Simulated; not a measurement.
# Symmetry broken, then relaxed in HgF2

Theory: DFT PBEsol, scalar-relativistic, plane waves, PAW. The runs took a 420 eV cutoff, a Γ-centred 6×6×6 mesh and Gaussian smearing (0.05 eV). Spin–orbit coupling is left out, which can shift energies with elements as heavy as these. No spin polarisation. Energies are free energies at this smearing, counted from the undisturbed cell; pressure is positive in compression.

The undisturbed cell (relaxed at this level; it needn't be the usual structure):

```yaml
crystal:
  lattice:
    - [0.00000, -2.76938, -2.76938]
    - [0.00000, 2.76938, -2.76938]
    - [5.53876, 0.00000, 0.00000]
  atoms:
    - { symbol: Hg, position: [0.00000, 0.00000, 0.00000] }
    - { symbol: Hg, position: [0.50000, 0.50000, 0.50000] }
    - { symbol: F, position: [0.00000, 0.50000, 0.75000] }
    - { symbol: F, position: [0.50000, 0.00000, 0.25000] }
    - { symbol: F, position: [0.00000, 0.50000, 0.25000] }
    - { symbol: F, position: [0.50000, 0.00000, 0.75000] }
```

The atoms are displaced (Å, in the unstrained cell):

```tsv
atom	ux	uy	uz
Hg1	-0.207	-0.442	-0.215
Hg2	-0.207	-0.442	-0.215
F3	0.104	0.221	0.108
F4	0.104	0.221	0.108
F5	0.104	0.221	0.108
F6	0.104	0.221	0.108
```

Cell and atoms are then relaxed.

Does the relaxation return to the undisturbed structure?

Yes (up to a choice of domain or origin): same space group and volume, and an energy 0.0 meV/atom from it. The disturbance itself cost 1094.5 meV/atom. The final space group reads Fm-3m (tolerance 0.05 Å) and the volume changes by 0.01 %.

Final structure:

```
CELL_PARAMETERS angstrom
0.00002 -2.77000 -2.77006
0.00128 2.76886 -2.76892
5.53877 0.00126 -0.00129
ATOMIC_POSITIONS crystal
Hg 0.00000 0.00000 0.00000
Hg 0.50000 0.50000 0.50000
F 0.99999 0.50002 0.74999
F 0.49999 0.00002 0.24999
F 0.00001 0.49999 0.25001
F 0.50001 0.99999 0.75001
```

The relaxation, step by step (energy from the first step; small jumps at an unchanged geometry come where the plane waves are selected anew for the new cell):

| step | ΔE (meV/atom) | largest force component (eV/Å) | pressure (GPa) |
| --- | --- | --- | --- |
| 1 | 0.0 | 10.674 | 45.19 |
| 2 | -796.5 | 2.651 | 6.60 |
| 3 | -935.1 | 1.535 | 7.58 |
| 4 | -1042.0 | 0.866 | 5.26 |
| 5 | -1091.8 | 0.019 | -1.67 |
| 6 | -1094.4 | 0.003 | -0.02 |
| 7 | -1094.5 | 0.000 | 0.00 |
| 8 | -1094.5 | 0.000 | 0.00 |

Cost: 3 runs of about 5.3 core-minutes in all, on Arm Neoverse V2 (shared hosts).